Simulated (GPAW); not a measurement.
# TbZn (Pm-3m) in GPAW: convergence with convergence criteria

Aim: find how far convergence criteria must go before the results for TbZn settle, at PBE. This setting moves, with any that are tied to it; all else stays.

All numbers are computed with GPAW 26.7.0; they aren't measurements. Logs are shortened: lines on timing, memory, paths and dates and some standing lists are left out, and cuts for length are marked. The log counts tension as positive stress, the text compression.

## Step 1: The structure

The structure is cubic, space group Pm-3m (No. 221). The conventional cell has a = 3.566 Å, b = 3.566 Å, c = 3.566 Å, α = 90.00°, β = 90.00°, γ = 90.00°. Tb (site symmetry m-3m) is surrounded by 8 Zn at 3.09 Å. Around Zn (site symmetry m-3m) lie 8 Tb at 3.09 Å.

## Step 2: With convergence criteria density=0.001 energy=0.01 eigenstates=0.0001

The input, run.py:

```python
from ase.dft.bandgap import bandgap
from ase.io import read, write
from ase.units import GPa
from gpaw import GPAW, PW

atoms = read('TbZn.xyz')
atoms.set_initial_magnetic_moments([6.0, 0.0])

calc = GPAW(mode=PW(800),
            xc='PBE',
            kpts={'size': (6, 6, 6), 'gamma': True},
            occupations={'name': 'fermi-dirac', 'width': 0.05},
            nbands=30,
            convergence={'density': 0.001, 'energy': 0.01, 'eigenstates': 0.0001},
            maxiter=100,
            txt='gpaw.txt')
atoms.calc = calc
energy = atoms.get_potential_energy()
forces = atoms.get_forces()
stress = atoms.get_stress()
calc.write('gs.gpw')
write('result.traj', atoms)
print(f'Energy: {energy:.6f} eV')
print('Forces (eV/A):')
print(forces.round(4))
print('Stress (GPa):', (stress / GPa).round(3))
print('Moments:', calc.get_magnetic_moments().round(3))
print('Fermi level:', round(calc.get_fermi_level(), 4), 'eV')
print(f'Gap: {bandgap(calc)[0]:.4f} eV, direct: {bandgap(calc, direct=True)[0]:.4f} eV')
```

The input, TbZn.xyz:

```xyz
2
Lattice="3.5660000000 0.0000000000 0.0000000000 0.0000000000 3.5660000000 0.0000000000 0.0000000000 0.0000000000 3.5660000000" Properties=species:S:1:pos:R:3 pbc="T T T"
Tb     0.0000000000      0.0000000000      0.0000000000
Zn     1.7830000000      1.7830000000      1.7830000000
```

Potentials or basis: GPAW PAW data sets (gpaw-data 1.2.1), pw.

Started as:

```sh
OMP_NUM_THREADS=1 python run.py
```

Wall time 60 s (1 thread of Arm Neoverse V1, shared host); peak memory 0.23 GiB.

Results:

```yaml
Free_energy: -9.3720 eV
Pressure: 1.5 GPa
Band_gap_on_the_k_mesh: none (metal or under the smearing width)
Net_moment: 6.05 μB per cell
Site_moments: Tb +5.79; Zn -0.01 μB
```

## Step 3: With convergence criteria default

run.py, as its differences from that of step 2:

```diff
@@ -13,3 +13,2 @@
             nbands=30,
-            convergence={'density': 0.001, 'energy': 0.01, 'eigenstates': 0.0001},
             maxiter=100,
```

TbZn.xyz is that of step 2.

Potentials or basis: GPAW PAW data sets (gpaw-data 1.2.1), pw.

Started as:

```sh
OMP_NUM_THREADS=1 python run.py
```

It took 81 s on 1 thread of Arm Neoverse V1, shared host; peak memory 0.23 GiB.

It converged, with:

* Free energy: -9.3721 eV
* Pressure: 1.3 GPa
* Band gap on the k mesh: none (metal or under the smearing width)
* Net moment: 6.06 μB per cell
* Site moments: Tb +5.79; Zn -0.01 μB

## Step 4: With convergence criteria density=1e-05 energy=1e-05

run.py, as its differences from that of step 3:

```diff
@@ -13,2 +13,3 @@
             nbands=30,
+            convergence={'density': 1e-05, 'energy': 1e-05},
             maxiter=100,
```

TbZn.xyz is that of step 3.

Started as:

```sh
OMP_NUM_THREADS=1 python run.py
```

Wall time 87 s (1 thread of Arm Neoverse V1, shared host); peak memory 0.23 GiB.

It converged, with:

| Quantity | Value |
| --- | --- |
| Free energy | -9.3721 eV |
| Pressure | 1.3 GPa |
| Band gap on the k mesh | none (metal or under the smearing width) |
| Net moment | 6.06 μB per cell |
| Site moments | Tb +5.79; Zn -0.01 μB |

## Step 5: With convergence criteria density=1e-05 forces=0.0001

run.py, as its differences from that of step 4:

```diff
@@ -13,3 +13,3 @@
             nbands=30,
-            convergence={'density': 1e-05, 'energy': 1e-05},
+            convergence={'density': 1e-05, 'forces': 0.0001},
             maxiter=100,
```

TbZn.xyz is that of step 4.

Started as:

```sh
OMP_NUM_THREADS=1 python run.py
```

Wall time 90 s (1 thread of Arm Neoverse V1, shared host); peak memory 0.23 GiB.

It converged, with:

```
Free energy            : -9.3721 eV
Pressure               : 1.3 GPa
Band gap on the k mesh : none (metal or under the smearing width)
Net moment             : 6.06 μB per cell
Site moments           : Tb +5.79; Zn -0.01 μB
```

## Step 6: With convergence criteria density=1e-06 energy=1e-06 eigenstates=1e-10

run.py, as its differences from that of step 5:

```diff
@@ -13,3 +13,3 @@
             nbands=30,
-            convergence={'density': 1e-05, 'forces': 0.0001},
+            convergence={'density': 1e-06, 'energy': 1e-06, 'eigenstates': 1e-10},
             maxiter=100,
```

TbZn.xyz is that of step 5.

Potentials or basis: GPAW PAW data sets (gpaw-data 1.2.1), pw.

Started as:

```sh
OMP_NUM_THREADS=1 python run.py
```

gpaw.txt:

```text
__  _  _
 | _ |_)|_||  |
 |__||  | ||/\| - 26.7.0

Input parameters:
  mode=PW(ecut=800.0),
  convergence={'density': 1e-06, 'energy': 1e-06, 'eigenstates': 1e-10},
  kpts=MonkhorstPack(size=(6, 6, 6), gamma=True),
  maxiter=100,
  nbands=30,
  occupations=Occupations(name='fermi-dirac', width=0.05),
  xc=XC(name='PBE')

Diagonalizing LCAO Hamiltonian
Converting LCAO to pw mode
   .--------.
  /|        |
 * |        |
 | |   Zn   |
 | .--------.
 |/        /
 Tb-------*

Atoms  # Å, Bohr magnetons
|   | symbol |        x |        y |        z |    initial magnetic moments |
|---|--------|----------|----------|----------|-----------------------------|
| 0 |     Tb | 0.000000 | 0.000000 | 0.000000 | ( 0.0000,  0.0000,  6.0000) |
| 1 |     Zn | 1.783000 | 1.783000 | 1.783000 | ( 0.0000,  0.0000,  0.0000) |

Unit cell  # Å
| periodic |        x |        y |        z |  lengths |    angles |
|----------|----------|----------|----------|----------|-----------|
|      yes | 3.566000 | 0.000000 | 0.000000 | 3.566000 | 90.000000 |
|      yes | 0.000000 | 3.566000 | 0.000000 | 3.566000 | 90.000000 |
|      yes | 0.000000 | 0.000000 | 3.566000 | 3.566000 | 90.000000 |

Number of symmetries: 48
Symmetry operations  # r_c * U_cc + t_c -> r_c
|    | kind |            matrix            |
|----|------|------------------------------|
|  0 |  E   |  1, 0, 0,  0, 1, 0,  0, 0, 1 |
|  1 |  σ   |  1, 0, 0,  0, 1, 0,  0, 0,-1 |
|  2 |  σ   |  1, 0, 0,  0, 0, 1,  0, 1, 0 |
|  3 |  C4  |  1, 0, 0,  0, 0, 1,  0,-1, 0 |
|  4 |  C4  |  1, 0, 0,  0, 0,-1,  0, 1, 0 |
|  5 |  σ   |  1, 0, 0,  0, 0,-1,  0,-1, 0 |
|  6 |  σ   |  1, 0, 0,  0,-1, 0,  0, 0, 1 |
|  7 |  C2  |  1, 0, 0,  0,-1, 0,  0, 0,-1 |
[... 188 lines left out ...]
|iter:  11| |   -9.317064 | -5.89 | -3.05 |  +6.0519|
|iter:  12| |   -9.317219 | -6.02 | -3.13 |  +6.0565|
|iter:  13| |   -9.317338 | -6.21 | -3.49 |  +6.0605|
|iter:  14| |   -9.317402 | -7.02 | -4.11 |  +6.0621|
|iter:  15| |   -9.317461 | -7.50 | -4.15 |  +6.0629|
|iter:  16| |   -9.317472 | -8.64 | -4.82 |  +6.0631|
|iter:  17| |   -9.317476c| -9.28 | -5.42 |  +6.0631|
|iter:  18| |   -9.317477c|-10.22c| -5.61 |  +6.0631|
|iter:  19| |   -9.317476c|-10.92c| -6.43c|  +6.0631|

Converged in 19 steps
Energy contributions relative to reference atoms: (reference = -367476.573270)

Energy contributions:
  Kinetic:         -60.525902
  Coulomb:          55.535576
  Zero:              1.509844
  External:          0.000000
  Xc:               -5.782365
  Entropy:          -0.109259
  Spinorbit:         0.000000
  ----------------------------
  Free energy:      -9.372106
  Extrapolated:     -9.317476

dipole moment: (-19.353531, -19.353531, -19.353531)  # |e|*Ang

Total magnetic moment: (0.000000, 0.000000, 6.063135)

Local magnetic moments
|        x |        y |         z |
|----------|----------|-----------|
| 0.000000 | 0.000000 |  5.788914 |  # Tb   0
| 0.000000 | 0.000000 | -0.006740 |  # Zn   1

Fermi level: 8.288
Eigenvalues  # (at kpt = [0.000, 0.000, 0.000])
| band index |      eig [eV] | occ [0-1] |      eig [eV] | occ [0-1] |
|------------|---------------|-----------|---------------|-----------|
|          0 |       -37.904 |     1.000 |       -35.288 |     1.000 |
|        ... |               |           |               |           |
|          7 |         1.368 |     1.000 |         1.368 |     1.000 |
|          8 |         1.368 |     1.000 |         1.368 |     1.000 |
|          9 |         1.368 |     1.000 |         1.368 |     1.000 |
|         10 |         3.969 |     1.000 |         8.377 |     0.145 |
|         11 |         3.969 |     1.000 |         8.377 |     0.145 |
|         12 |         3.969 |     1.000 |         8.377 |     0.145 |
|         13 |         4.050 |     1.000 |         8.378 |     0.144 |
|         14 |         4.050 |     1.000 |         8.378 |     0.144 |
|         15 |         4.050 |     1.000 |         8.378 |     0.144 |
|         16 |         4.204 |     1.000 |         8.433 |     0.052 |
|         17 |         8.022 |     0.995 |         8.796 |     0.000 |
|         18 |         8.022 |     0.995 |         8.796 |     0.000 |
|         19 |        12.997 |     0.000 |        13.553 |     0.000 |
|         20 |        12.997 |     0.000 |        13.553 |     0.000 |
|         21 |        12.997 |     0.000 |        13.553 |     0.000 |
|        ... |               |           |               |           |
|         29 |        22.861 |     0.000 |        23.317 |     0.000 |

No gap
No difference between direct/indirect transitions

Forces  # eV/Ang
|        x |        y |        z |
|----------|----------|----------|
|  0.00000 |  0.00000 |  0.00000 |  # Tb   0
| -0.00000 | -0.00000 | -0.00000 |  # Zn   1

Stress tensor  # eV/Ang^3
|         x |         y |         z |
|-----------|-----------|-----------|
| -0.008165 |  0.000000 |  0.000000 |
|  0.000000 | -0.008165 |  0.000000 |
|  0.000000 |  0.000000 | -0.008165 |

# Writing to gs.gpw (mode='')
```

stdout:

```text
Energy: -9.317476 eV
Forces (eV/A):
[[ 0.  0.  0.]
 [-0. -0. -0.]]
Stress (GPa): [-1.308 -1.308 -1.308  0.     0.     0.   ]
Moments: [ 5.789 -0.007]
Fermi level: 8.2885 eV
Gap: 0.0000 eV, direct: 0.0000 eV
```

Wall time 98 s (1 thread of Arm Neoverse V1, shared host); peak memory 0.23 GiB.

What came out:

```
Free energy            : -9.3721 eV
Pressure               : 1.3 GPa
Band gap on the k mesh : none (metal or under the smearing width)
Net moment             : 6.06 μB per cell
Site moments           : Tb +5.79; Zn -0.01 μB
```

## Step 7: Summary

```
                        convergence criteria  energy less the tightest run, at zero smearing (meV/atom)  pressure (GPa)  SCF cycles  CPU time (s)  peak memory (GiB)
density=0.001 energy=0.01 eigenstates=0.0001                                                       0.21            1.54          11            60               0.23
                                     default                                                       0.01            1.30          15            81               0.23
                  density=1e-05 energy=1e-05                                                       0.00            1.31          17            87               0.23
                 density=1e-05 forces=0.0001                                                       0.00            1.31          18            90               0.23
density=1e-06 energy=1e-06 eigenstates=1e-10                                                       0.00            1.31          19            98               0.23
```

Against the tightest run, the energy stays within 1 meV/atom from density=0.001 energy=0.01 eigenstates=0.0001 on; the pressure stays within 0.1 GPa from default on. The tightest run that finished is the yardstick and may itself not be fully converged.

Caveats: one-centre terms of the f shell are cut off; the magnetic or orbital state may not be the lowest; spin-orbit coupling is left out, which moves the levels of the heavy elements; without U or exact exchange the f levels are misplaced, which can close gaps and shift moments and volumes.
